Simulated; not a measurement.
Crystal: SiRu.

```
Ru Si
1.0
     2.91612    0.00000    0.00000
     0.00000    2.91612    0.00000
     0.00000    0.00000    2.91612
Ru Si
1 1
Direct
  0.00000 0.00000 0.00000
  0.50000 0.50000 0.50000
```

The cell comes from a database or a generator and needn't be the stable form of this composition.

| Quantity | Value |
| --- | --- |
| Program | unnamed code |
| Task | relaxation of cell and atoms |
| Functional | PBEsol0 |
| Potentials or basis | built-in PAW |
| Cutoff | 420 eV (not typed: the program's choice for these potentials) |
| k mesh | 5 × 5 × 5 |
| Occupations | fermi-dirac, width 0.05 eV |
| Spin | no spin polarisation |

At the start: volume 12.40 Å³/atom.

Problem. How do energy, volume and symmetry change on relaxing?

Solution. It ends after 5 steps and the volume is 12.01 Å³/atom (-3.1 %); space group Pm-3m (No. 221, to 0.05 Å).

The path:
| step | energy change (eV) | largest force (eV/Å) | volume (Å³) |
| --- | --- | --- | --- |
| 1 | 0.0000 | 0.0000 | 24.80 |
| 2 | -0.0220 | 0.0000 | 23.83 |
| 3 | -0.0235 | 0.0000 | 24.03 |
| 4 | -0.0235 | 0.0000 | 24.02 |
| 5 | -0.0232 | 0.0000 | 24.02 |

Final structure:
```cif
data_structure
_symmetry_space_group_name_H-M 'P 1'
_symmetry_Int_Tables_number 1
_cell_length_a 2.8853
_cell_length_b 2.8853
_cell_length_c 2.8853
_cell_angle_alpha 90.000
_cell_angle_beta 90.000
_cell_angle_gamma 90.000
_cell_volume 24.02
loop_
_atom_site_label
_atom_site_type_symbol
_atom_site_fract_x
_atom_site_fract_y
_atom_site_fract_z
_atom_site_occupancy
Ru1 Ru 0.00000 0.00000 0.00000 1
Si1 Si 0.50000 0.50000 0.50000 1
```

Caveat: the k mesh is coarse (spacing up to 0.43 Å⁻¹), so the values aren't converged, least of all with exact exchange; the plane-wave basis is chosen anew once the cell has moved, so the energies of steps on either side of that aren't comparable; the PAW data sets come from PBE, with cores solved anew for the run's functional, which leaves a small shift of forces and pressure.

Run time: the PBEsol0 cell relaxation behind this (2 atoms in its input) took 31 s of wall time on one NVIDIA H100 GPU, with 2 threads of AMD EPYC 7R13 (Zen 3). The host was shared, and the program was a development build.
